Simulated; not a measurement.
Structure relaxation of Rb₂PtC₂

These are results of DFT PBE, scalar-relativistic, plane waves, PAW, not measurements. Cutoff 420 eV, Γ-centred k mesh, Gaussian smearing, no spin polarisation in the final step.

This is the end of a relaxation of cell and atoms.

```xyz
5
Lattice="5.4725 0.0000 0.0000 -2.7363 4.7394 0.0000 0.0000 0.0000 5.2370" Properties=species:S:1:pos:R:3 pbc="T T T"
Rb    0.0000    3.1596    1.4401
Rb    2.7363    1.5798    3.7969
Pt    0.0000    0.0000    0.0000
C     0.0000    0.0000    1.9809
C     0.0000    0.0000    3.2561
```

The zero of energy is the elements' standard structures at the same level; no fitted shifts are applied.

(1) What space group does it have?

(2) How far does it lie from the elements in energy?

(3) Is it a metal?

## Answers

(1) P-3m1 (No. 164). Conventional cell: a = 5.473 Å, c = 5.237 Å. Rb is coordinated by 3 C at 3.21 Å, 3 Pt at 3.47 Å, 3 C at 3.64 Å and 3 Rb at 3.94 Å (next Rb at 4.28 Å); around Pt lie 2 C at 1.98 Å; around C lie 1 C at 1.28 Å.

(2) -0.072 eV/atom.

(3) No, the gap on the 6×6×6 mesh is 1.08 eV.

The final run used a 6×6×6 mesh on its 5-atom cell and 0.02 eV smearing. Spin–orbit coupling is left out.

Cost: 3 runs of about 0.94 core-minutes in all, on Arm Neoverse V2 (shared hosts).